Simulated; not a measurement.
# BiO (R3m): further runs

Runs on BiO. Level: PBE0. Tasks: single point, equation of state.

All numbers are computed with an electronic-structure code; they aren't measurements. Logs are shortened: lines on timing, memory, paths and dates and some standing lists are left out, and cuts for length are marked.

## Step 1: Starting point

The structure is trigonal, space group R3m (No. 160). Conventional cell: a = 4.000 Å, b = 4.000 Å, c = 9.367 Å, α = 90.00°, β = 90.00°, γ = 120.00°. Bi (site symmetry 3m) is surrounded by 4 O at 2.41 to 2.44 Å. O (site symmetry 3m) is surrounded by 4 Bi at 2.41 to 2.44 Å.

The cell comes from a database or a generator and needn't be the stable form of this composition.

## Step 2: Single point, PBE0, 20.33 Å³/atom (volume scaled by 0.94)

Input file input:

```
crystal:
  lattice:
    - [1.9590728313, 1.1310712265, 3.0585898092]
    - [-1.9590728313, 1.1310712265, 3.0585898092]
    - [0.0, -2.262142453, 3.0585898092]
  atoms:
    - { symbol: Bi, position: [0.007272, 0.007272, 0.007272] }
    - { symbol: O, position: [0.267728, 0.267728, 0.267728] }
hamiltonian:
  xc: pbe0
  pseudopotentials: { kind: paw }
kpoints:
  mp_grid: { grid: [6, 6, 6] }
scf:
  occupations: { method: fermi_dirac, width: 0.05 }
output:
  forces: true
  stress: true
  eigenvalues: true
```

Potentials or basis: built-in PAW.

What it wrote:

```text
Warning: output.stress: scf.convergence.dr2_threshold = 1e-7 eV (the SCF's general default) is looser than the 2e-10 eV advised for a printed stress (1e-10 eV for each atom of the cell: 2). What an SCF threshold leaves in a stress goes as its square root, and in the free energy as the threshold itself, and one threshold admits the most on a small cell: of the crystals measured, under no hybrid functional and no lock of the moments, on runs that ended without the residual-converged pass, on stresses that held no estimate of that error, the worst erred by over 100 MPa in a component at 1e-7 eV an atom and by under 5 at 1e-10. Set scf.convergence.dr2_threshold to 2e-10 eV or tighter. The threshold is an SCF's pass mark: one that does not reach it within its budget of iterations ends unconverged, or closes short of it on a stop that the run arms, and scf.convergence.dr2_threshold's page says what that costs each kind of run
Warning: output.stress: scf.exx.energy_threshold = 1e-6 eV is looser than the 2e-8 eV advised for a stress under a hybrid functional (1e-8 eV for each atom of the cell: 2). Every SCF of the exchange loop can meet its threshold on dr2 while the loop round them stops early: no threshold on dr2 bounds what that leaves in the stress. Set scf.exx.energy_threshold to 2e-8 eV or tighter. The threshold is the loop's pass mark: a loop that does not reach it within its budget of cycles ends unconverged, and scf.exx.energy_threshold's page has the law
GPUs: using 1 of 1 available (devices: 1).
Engine: dft, x86_64-unknown-linux-gnu
Pseudopotentials: kind: paw
Pseudopotential: Bi, paw, valence charge 15, recommended cutoff 420 eV (normal), Bi.paw
Pseudopotential: O, paw, valence charge 6, recommended cutoff 420 eV (normal), O.paw
Functional definition: PBE0
  parameter a = 0.25
  parameter kappa = 0.804
  parameter beta = 0.06672455060314922
  exchange = (1 - a)*pbe_x(kappa = kappa, mu = beta*pi^2/3) + a*exact_x
  correlation = pbe_c(beta = beta)
device memory: the entry about to start is reckoned to put 0.5 GiB on a device that reports 40.1 GiB free (of which the cap on the GPU budget leaves the run 18.0 GiB)
GPU FFT provider: cuFFT
GPU libraries: cuBLAS 13.8.2, cuFFT 12.4.0, cuSOLVER 12.3.4
Crystal: 2 atoms, lattice volume = 40.664 Å³
Basis set: ecut = 420 eV, 827 PW (Γ), exchange–correlation on 54×54×54 points (8 copies of the dense FFT grid, shifted against one another)
Bands: 15, of which v1, the nominal top of the filled ones, is band 11 counted from 1 (10 counted from 0)
Symmetry: 6 space group operations
Space group: R3m (ITA 160), of the structure as read, at distance tolerance 3.4e-5 Å
k-points: 32 of 216 (time reversal used)
Non-local potential: Bi, projectors of the file, l = 0: 2, l = 1: 2, l = 2: 2, l = 3: 2
Non-local potential: O, projectors of the file, l = 0: 2, l = 1: 2, l = 2: 1
PAW form: soft (Blöchl's): semilocal exchange-correlation on the pseudo side does not see the compensation charge
PAW frozen core: Bi, regenerated for the run's functional, and the local potential with it (the file was generated under x = pbe(κ = 0.804, μ = 0.2195149727645171), c = pbe(β = 0.06672455060314922))
PAW frozen core: O, regenerated for the run's functional, and the local potential with it (the file was generated under x = pbe(κ = 0.804, μ = 0.2195149727645171), c = pbe(β = 0.06672455060314922))
PAW one-centre angular grid: Bi, 590 points (default); XC on 64 Gauss nodes
PAW one-centre angular grid: O, 110 points (default); XC on 64 Gauss nodes
Initial density: superposition of atomic densities (neutral atoms: chi_scale 0, normalization atom), corrected by the library's trained network
Initial wavefunctions: pseudopotential atomic-orbital guess
GPU buffer pool allocated for 19683 grid points (all kernels)
GPU transforms: local potential and band sums: pruned to the plane-wave sphere, on 25×25×25
Functional: x = pbe(κ = 0.804, μ = 0.2195149727645171), c = pbe(β = 0.06672455060314922), warm-up for x = 0.75 pbe(κ = 0.804, μ = 0.2195149727645171) + 0.25 exact, c = pbe(β = 0.06672455060314922)
SCF iter   1: F=—  HF=-12962.474205 eV  |F-HF|=—  |Δ(HF+E_count)|=         —  Δρ=7.18e-3  dr2=2.54e-2  ethr=1.77e-3  ⟨swp⟩=12.4  Hψ=2356  notcnv=0
preconditioner: auto → Kerker (q_TF=auto, 2.444 Å⁻¹)  [metal: Δε(μ)=0.081 eV  Ē_g=20.465 eV  σ=0.050 eV  W_gap=0.37  n_scr=14 (ndim 8)  ℏωp=26.7 eV  f_vac=0.020  D(μ)=1.16/eV (n_scr^D=8)]
iter 2 solved again at ethr=9.01e-6 eV; its pass at ethr=1.21e-4 eV (dr2=1.89e-3 eV) is discarded
SCF iter   2: F=—  HF=-12962.470561 eV  |F-HF|=—  |Δ(HF+E_count)|=   3.64e-3  Δρ=3.22e-3  dr2=1.89e-3  ethr=9.01e-6  ⟨swp⟩=2.7  Hψ=2079  notcnv=0  defer=3
SCF iter   3: F=—  HF=-12962.470286 eV  |F-HF|=—  |Δ(HF+E_count)|=   2.74e-4  Δρ=1.25e-3  dr2=4.04e-4  ethr=8.98e-6  ⟨swp⟩=3.1  Hψ=909  notcnv=0  defer=2
SCF iter   4: F=—  HF=-12962.470270 eV  |F-HF|=—  |Δ(HF+E_count)|=   1.62e-5  Δρ=1.89e-4  dr2=2.13e-5  ethr=1.93e-6  ⟨swp⟩=3.1  Hψ=924  notcnv=0  defer=2
SCF iter   5: F=—  HF=-12962.470271 eV  |F-HF|=—  |Δ(HF+E_count)|=   4.06e-7  Δρ=5.16e-5  dr2=1.34e-6  ethr=1.02e-7  ⟨swp⟩=3.4  Hψ=1008  notcnv=0  defer=1
SCF iter   6: F=—  HF=-12962.470272 eV  |F-HF|=—  |Δ(HF+E_count)|=   9.06e-7  Δρ=2.62e-5  dr2=2.96e-7  ethr=6.40e-9  ⟨swp⟩=3.4  Hψ=1123  notcnv=0  defer=1
[... 32 lines left out ...]
Frozen-core exchange: fock
SCF iter   1: F=—  HF=-12962.378554 eV  |F-HF|=—  |Δ(HF+E_count)|=         —  Δρ=1.17e-3  dr2=7.96e-4  ethr=1.29e-4  ⟨swp⟩=2.3  Hψ=971  notcnv=0
preconditioner: auto → none  [insulator: Δε(μ)=0.307 eV  Ē_g=23.386 eV  σ=0.050 eV  W_gap=0.75  n_scr=14 (ndim 8)  ℏωp=26.7 eV  f_vac=0.018  D(μ)=0.45/eV (n_scr^D=0)]
SCF iter   2: F=—  HF=-12962.378399 eV  |F-HF|=—  |Δ(HF+E_count)|=   1.56e-4  Δρ=1.27e-4  dr2=6.39e-5  ethr=3.29e-6  ⟨swp⟩=3.3  Hψ=967  notcnv=0  defer=1
SCF iter   3: F=-12962.378745 eV  HF=-12962.378758 eV  |F-HF|=1.29e-5  |Δ(HF+E_count)|=   3.59e-4  Δρ=2.30e-4  dr2=2.25e-5  ethr=1.87e-8  ⟨swp⟩=4.9  Hψ=1835  notcnv=0  defer=2
SCF 3 stopped early in 3 iterations: F = -12962.378745 eV  dr2 = 2.25e-5
  Residual-converged pass: ⟨swp⟩=4.0  Hψ=1224  notcnv=0  max |occ|·‖R‖ = 6.5e-6 eV (tolerance 6.7e-6 eV)  dr2=2.25e-5  dr2_onsite=1.36e-6  max |Δocc| = 2.7e-10
hybrid outer 2: dexx = +4.184e-4 eV, tail = 1.20e-4 eV, Δε = 9.82e-2 eV (about 1.22e-2 eV left of the loop's levels), ΔF = 6.92e-3 eV/Å (tail 2.00e-2)
GPU FFT provider: cuFFT
GPU libraries: cuBLAS 13.8.2, cuFFT 12.4.0, cuSOLVER 12.3.4
GPU buffer pool allocated for 19683 grid points (all kernels)
GPU transforms: local potential and band sums: pruned to the plane-wave sphere, on 25×25×25
Exchange kernel: α = 0.2500, full range, Wigner–Seitz truncation, v(0) = 14756.0044 eV·Å³, q-mesh 6×6×6, nearest image of the exchange supercell L = 22.83 Å, pair-density grid 18×18×18, without the augmentation charges, whose exchange is taken in its separable form by FFT convolution over the k-point mesh (sized by the pseudopotential files, 24×24×24 at the most), smooth part of the exact exchange by density-matrix convolution in up to 2.97 GiB of GPU memory as planned if the GPU has room (build and FFT work areas not counted)
Frozen-core exchange: fock
SCF iter   1: F=—  HF=-12962.378257 eV  |F-HF|=—  |Δ(HF+E_count)|=         —  Δρ=1.58e-4  dr2=3.22e-5  ethr=1.15e-6  ⟨swp⟩=3.6  Hψ=1015  notcnv=0
preconditioner: auto → none  [insulator: Δε(μ)=0.367 eV  Ē_g=23.384 eV  σ=0.050 eV  W_gap=0.76  n_scr=14 (ndim 8)  ℏωp=26.7 eV  f_vac=0.019  D(μ)=0.44/eV (n_scr^D=0)]
SCF iter   2: F=—  HF=-12962.378255 eV  |F-HF|=—  |Δ(HF+E_count)|=   2.75e-6  Δρ=3.92e-5  dr2=2.32e-5  ethr=4.69e-8  ⟨swp⟩=3.0  Hψ=897  notcnv=0
SCF iter   3: F=—  HF=-12962.378767 eV  |F-HF|=—  |Δ(HF+E_count)|=   5.13e-4  Δρ=8.95e-5  dr2=2.55e-6  ethr=1.44e-9  ⟨swp⟩=4.8  Hψ=1581  notcnv=0  defer=2
SCF iter   4: F=—  HF=-12962.378767 eV  |F-HF|=—  |Δ(HF+E_count)|=   6.36e-7  Δρ=1.80e-5  dr2=4.50e-7  ethr=1.44e-9  ⟨swp⟩=4.0  Hψ=1286  notcnv=0
SCF iter   5: F=—  HF=-12962.378766 eV  |F-HF|=—  |Δ(HF+E_count)|=   4.76e-8  Δρ=7.33e-6  dr2=3.60e-7  ethr=5.07e-10  ⟨swp⟩=3.0  Hψ=1001  notcnv=0
SCF iter   6: F=—  HF=-12962.378768 eV  |F-HF|=—  |Δ(HF+E_count)|=   1.78e-6  Δρ=2.42e-5  dr2=1.15e-7  ethr=7.64e-11  ⟨swp⟩=4.9  Hψ=1686  notcnv=0  defer=4
SCF iter   7: F=—  HF=-12962.378768 eV  |F-HF|=—  |Δ(HF+E_count)|=   3.26e-8  Δρ=1.51e-6  dr2=2.66e-8  ethr=7.64e-11  ⟨swp⟩=3.1  Hψ=1154  notcnv=0
Mixer restart at iter 7: flushing history
SCF iter   8: F=—  HF=-12962.378768 eV  |F-HF|=—  |Δ(HF+E_count)|=   1.01e-7  Δρ=7.45e-6  dr2=8.75e-9  ethr=3.19e-12  ⟨swp⟩=5.2  Hψ=1505  notcnv=0  defer=5
SCF iter   9: F=—  HF=-12962.378768 eV  |F-HF|=—  |Δ(HF+E_count)|=   7.48e-9  Δρ=3.65e-6  dr2=3.32e-9  ethr=3.19e-12  ⟨swp⟩=4.6  Hψ=1356  notcnv=0  defer=4
SCF iter  10: F=—  HF=-12962.378768 eV  |F-HF|=—  |Δ(HF+E_count)|=   1.77e-9  Δρ=4.11e-6  dr2=6.55e-9  ethr=3.19e-12  ⟨swp⟩=4.5  Hψ=1180  notcnv=0  defer=4
SCF iter  11: F=-12962.378768 eV  HF=-12962.378768 eV  |F-HF|=1.64e-11  |Δ(HF+E_count)|=   1.86e-9  Δρ=3.03e-7  dr2=2.81e-11  ethr=3.19e-12  ⟨swp⟩=4.3  Hψ=1136  notcnv=0  defer=3
SCF 4 converged in 11 iterations: F = -12962.378768 eV  dr2 = 2.81e-11
  Residual-converged pass: ⟨swp⟩=3.1  Hψ=1150  notcnv=0  max |occ|·‖R‖ = 2.7e-7 eV (tolerance 2.7e-7 eV)  dr2=2.91e-11  dr2_onsite=2.33e-12  max |Δocc| = 6.4e-14
hybrid outer 3: dexx = +1.258e-6 eV, tail = 2.43e-9 eV, Δε = 6.76e-3 eV (about 9.63e-5 eV left of the loop's levels), ΔF = 5.46e-4 eV/Å (tail 9.43e-5)
hybrid SCF converged: 3 outer / 21 inner (+9 warm-up), last move |dexx| = 1.26e-6 eV, tail = 2.43e-9 eV
Stability not checked: this state was not tested for a lower state beside it, because the functional holds exact exchange (a hybrid, or Hartree-Fock), whose exchange loop this test does not read (fock_operator; see scf.lower_state_search)
Free energy (F): -12962.378768 eV
Frozen-core exchange: fock
Harris-Foulkes:  -12962.378768 eV  (|F-HF|=1.64e-11)
Internal energy: -12962.375114 eV  (E = F + TS)
E sigma→0 (E₀):  -12962.376941 eV
Entropy (-TS):   -0.003654 eV (-1.827 meV/atom)
Fermi energy:    11.019004 eV
--- Per-component energies (eV) ---
  E_band       = -146.322425
  E_kinetic    = 475.454733
  E_local      = -1840.263778  (includes V_loc(G=0)·N_el)
  E_nonlocal   = 611.391334
  E_hartree    = 607.184296
  E_xc         = -174.165243
  E_vxc        = -184.479124  (∫ρ·V_xc dr)
  E_exx        = -62.200120  (= α·E_x^exact, valence–valence)
  E_paw        = -10810.435759  (= ΣΔE_a)
  E_vpaw       = -298.395665  (= ΣTr[D̂ρ^β])
  E_aug_tail   = 0.001858  (compensation charges beyond the density's cutoff)
  E_ewald      = -1769.506246
  E_core_change = 0.163811  (= ΣΔE_core)
  E_smearing   = -0.003654  (= −TS)
  E_closure    = -0.000000  (closes the sum)
  Σ components = -12962.378768   (vs F -12962.378768, Δ=-1.82e-12)
--- Forces (eV/Å), atoms counted from 1 ---
  atom   1  Bi    -0.00000000     0.00000000     0.04592053
  atom   2  O     -0.00000000    -0.00000000    -0.04589613
  max |Σ_I F_I| component: 2.44e-5 eV/Å
--- Stress (GPa, compression-positive) ---
        2.735669       0.000000       0.000000
        0.000000       2.735669      -0.000000
        0.000000      -0.000000       3.132815
  P = ⅓ Tr σ = 2.8681 GPa (28.681 kbar)
--- Band table (eV; the first three rows and the last of 32) ---
  k-point 0: bands = ["-15.7190", "-15.7190", "-15.6994", "-15.6434", "-15.6434", "-12.2251", "-0.9099", "4.8258", "4.8258", "5.0974", "13.9654", "13.9654", "14.3399", "17.3428", "21.9485"]
  k-point 1: bands = ["-15.7507", "-15.7096", "-15.6910", "-15.6432", "-15.6408", "-12.0294", "-1.2771", "4.6638", "4.9080", "5.0167", "12.4577", "14.2222", "14.3738", "18.9845", "21.2095"]
  k-point 2: bands = ["-15.8139", "-15.6988", "-15.6840", "-15.6347", "-15.6235", "-11.6030", "-2.0398", "4.3650", "4.6596", "5.0630", "11.4853", "14.4002", "14.6159", "18.6587", "20.9308"]
  k-point 31: bands = ["-15.8592", "-15.6967", "-15.6967", "-15.6121", "-15.6121", "-11.3057", "-1.9525", "4.2252", "4.2252", "4.3774", "11.7737", "14.1268", "14.1268", "18.0893", "21.9236"]
```

Wall time 34 s (1 × NVIDIA H100 80GB HBM3 with 2 threads of AMD EPYC 7R13 (Zen 3), shared host); peak memory 2.3 GiB.

Results:

```
Free energy            : -12962.3788 eV
Pressure               : 2.9 GPa
Largest force          : 0.046 eV/Å
Band gap on the k mesh : none (metal or under the smearing width)
```

Caveat: spin-orbit coupling is left out, which moves the levels of the heavy elements; an odd number of electrons without spin polarisation forces a metal; a magnetic or distorted state may lie lower; the PAW data sets come from PBE, with cores solved anew for the run's functional, which leaves a small shift of forces and pressure; the thresholds are loose for stress.

## Step 3: Single point, PBE0, 20.76 Å³/atom (volume scaled by 0.96)

input, as its differences from that of step 2:

```diff
@@ -2,5 +2,5 @@
   lattice:
-    - [1.9590728313, 1.1310712265, 3.0585898092]
-    - [-1.9590728313, 1.1310712265, 3.0585898092]
-    - [0.0, -2.262142453, 3.0585898092]
+    - [1.9728695734, 1.1390367793, 3.0801298838]
+    - [-1.9728695734, 1.1390367793, 3.0801298838]
+    - [0.0, -2.2780735586, 3.0801298838]
   atoms:
```

Potentials or basis: built-in PAW.

Run time: 31 s. Hardware: 1 × NVIDIA H100 80GB HBM3 with 2 threads of AMD EPYC 7R13 (Zen 3), shared host; peak memory 2.3 GiB.

The run converged. Its results:

```yaml
Free_energy: -12962.3885 eV
Pressure: 0.8 GPa
Largest_force: 0.053 eV/Å
Band_gap_on_the_k_mesh: none (metal or under the smearing width)
```

Caveat: spin-orbit coupling is left out, which moves the levels of the heavy elements; an odd number of electrons without spin polarisation forces a metal; a magnetic or distorted state may lie lower; the PAW data sets come from PBE, with cores solved anew for the run's functional, which leaves a small shift of forces and pressure; the thresholds are loose for stress.

## Step 4: Single point, PBE0, 21.20 Å³/atom (volume scaled by 0.98)

input, as its differences from that of step 3:

```diff
@@ -2,5 +2,5 @@
   lattice:
-    - [1.9728695734, 1.1390367793, 3.0801298838]
-    - [-1.9728695734, 1.1390367793, 3.0801298838]
-    - [0.0, -2.2780735586, 3.0801298838]
+    - [1.9864760004, 1.1468924536, 3.1013728301]
+    - [-1.9864760004, 1.1468924536, 3.1013728301]
+    - [0.0, -2.2937849072, 3.1013728301]
   atoms:
```

Wall time 37 s (1 × NVIDIA H100 80GB HBM3 with 2 threads of AMD EPYC 7R13 (Zen 3), shared host); peak memory 2.3 GiB.

It converged, with:

```yaml
Free_energy: -12962.3877 eV
Pressure: -1.1 GPa
Largest_force: 0.060 eV/Å
Band_gap_on_the_k_mesh: none (metal or under the smearing width)
```

Caveat: spin-orbit coupling is left out, which moves the levels of the heavy elements; an odd number of electrons without spin polarisation forces a metal; a magnetic or distorted state may lie lower; the PAW data sets come from PBE, with cores solved anew for the run's functional, which leaves a small shift of forces and pressure; the thresholds are loose for stress.

## Step 5: Single point, PBE0, 21.63 Å³/atom

input, as its differences from that of step 4:

```diff
@@ -2,5 +2,5 @@
   lattice:
-    - [1.9864760004, 1.1468924536, 3.1013728301]
-    - [-1.9864760004, 1.1468924536, 3.1013728301]
-    - [0.0, -2.2937849072, 3.1013728301]
+    - [1.9998985427, 1.154641962, 3.1223286876]
+    - [-1.9998985427, 1.154641962, 3.1223286876]
+    - [0.0, -2.309283924, 3.1223286876]
   atoms:
```

It used 27 s of CPU time on 1 × NVIDIA H100 80GB HBM3 with 2 threads of AMD EPYC 7R13 Processor (Zen 3), with other jobs on the host, which was overloaded at the time.

The run converged. Its results:

| Quantity | Value |
| --- | --- |
| Free energy | -12962.3771 eV |
| Pressure | -2.8 GPa |
| Largest force | 0.066 eV/Å |
| Band gap on the k mesh | none (metal or under the smearing width) |

Caveat: spin-orbit coupling is left out, which moves the levels of the heavy elements; an odd number of electrons without spin polarisation forces a metal; a magnetic or distorted state may lie lower; the PAW data sets come from PBE, with cores solved anew for the run's functional, which leaves a small shift of forces and pressure; the thresholds are loose for stress.

## Step 6: Single point, PBE0, 22.06 Å³/atom (volume scaled by 1.02)

input, as its differences from that of step 5:

```diff
@@ -2,5 +2,5 @@
   lattice:
-    - [1.9998985427, 1.154641962, 3.1223286876]
-    - [-1.9998985427, 1.154641962, 3.1223286876]
-    - [0.0, -2.309283924, 3.1223286876]
+    - [2.0131432899, 1.1622888204, 3.1430069636]
+    - [-2.0131432899, 1.1622888204, 3.1430069636]
+    - [0.0, -2.3245776407, 3.1430069636]
   atoms:
```

Potentials or basis: built-in PAW.

It took 33 s on 1 × NVIDIA H100 80GB HBM3 with 2 threads of AMD EPYC 7R13 (Zen 3), shared host; peak memory 2.3 GiB.

It converged, with:

```
Free energy            : -12962.3582 eV
Pressure               : -4.2 GPa
Largest force          : 0.072 eV/Å
Band gap on the k mesh : none (metal or under the smearing width)
```

Caveat: spin-orbit coupling is left out, which moves the levels of the heavy elements; an odd number of electrons without spin polarisation forces a metal; a magnetic or distorted state may lie lower; the PAW data sets come from PBE, with cores solved anew for the run's functional, which leaves a small shift of forces and pressure; the thresholds are loose for stress.

## Step 7: Single point, PBE0, 22.50 Å³/atom (volume scaled by 1.04)

input, as its differences from that of step 6:

```diff
@@ -2,5 +2,5 @@
   lattice:
-    - [2.0131432899, 1.1622888204, 3.1430069636]
-    - [-2.0131432899, 1.1622888204, 3.1430069636]
-    - [0.0, -2.3245776407, 3.1430069636]
+    - [2.0262160152, 1.1698363618, 3.1634166717]
+    - [-2.0262160152, 1.1698363618, 3.1634166717]
+    - [0.0, -2.3396727237, 3.1634166717]
   atoms:
@@ -19 +19,5 @@
   eigenvalues: true
+  write_density: true
+  write_potential: true
+  elf: true
+  volumetric_format: npy
```

Run time: 37 s. Hardware: 1 × NVIDIA H100 80GB HBM3 with 2 threads of AMD EPYC 7R13 (Zen 3), shared host; peak memory 2.3 GiB.

The run converged. Its results:

```
Free energy            : -12962.3317 eV
Pressure               : -5.6 GPa
Largest force          : 0.077 eV/Å
Band gap on the k mesh : none (metal or under the smearing width)
```

Caveat: spin-orbit coupling is left out, which moves the levels of the heavy elements; an odd number of electrons without spin polarisation forces a metal; a magnetic or distorted state may lie lower; the PAW data sets come from PBE, with cores solved anew for the run's functional, which leaves a small shift of forces and pressure; the thresholds are loose for stress.

## Step 8: Single point, PBE0, 22.93 Å³/atom (volume scaled by 1.06)

Input file input:

```
crystal:
  lattice:
    - [2.0391221977, 1.1772877498, 3.1835663657]
    - [-2.0391221977, 1.1772877498, 3.1835663657]
    - [0.0, -2.3545754995, 3.1835663657]
  atoms:
    - { symbol: Bi, position: [0.007272, 0.007272, 0.007272] }
    - { symbol: O, position: [0.267728, 0.267728, 0.267728] }
hamiltonian:
  xc: pbe0
  pseudopotentials: { kind: paw }
kpoints:
  mp_grid: { grid: [6, 6, 6] }
scf:
  occupations: { method: fermi_dirac, width: 0.05 }
output:
  forces: true
  stress: true
  eigenvalues: true
```

Wall time 46 s (1 × NVIDIA H100 80GB HBM3 with 2 threads of AMD EPYC 7R13 (Zen 3), shared host); peak memory 2.3 GiB.

The run converged. Its results:

- Free energy: -12962.2984 eV
- Pressure: -6.7 GPa
- Largest force: 0.087 eV/Å
- Band gap on the k mesh: none (metal or under the smearing width)

Caveat: spin-orbit coupling is left out, which moves the levels of the heavy elements; an odd number of electrons without spin polarisation forces a metal; a magnetic or distorted state may lie lower; the PAW data sets come from PBE, with cores solved anew for the run's functional, which leaves a small shift of forces and pressure; the thresholds are loose for stress.

## Step 9: Equation of state, PBE0

Potentials or basis: built-in PAW.

No new run: the results of the series are fitted here.

What came out:

```
Equilibrium volume                        : 20.94 Å³/atom
Bulk modulus at fixed shape and positions : 91 GPa
Pressure derivative of the bulk modulus   : 4.6
```

Energy against volume, from the lowest point:
| volume (Å³/atom) | energy (meV/atom) |
| --- | --- |
| 20.332 | 4.89 |
| 20.765 | 0.00 |
| 21.197 | 0.44 |
| 21.630 | 5.70 |
| 22.063 | 15.16 |
| 22.495 | 28.44 |
| 22.928 | 45.08 |

Caveat: the cell was scaled at fixed shape and fractional positions, which overstates the stiffness of a crystal with free parameters, most of all of layers and chains; the PAW data sets were made with another functional, which shifts forces and pressure a little; spin-orbit coupling is left out, which moves the levels of the heavy elements.
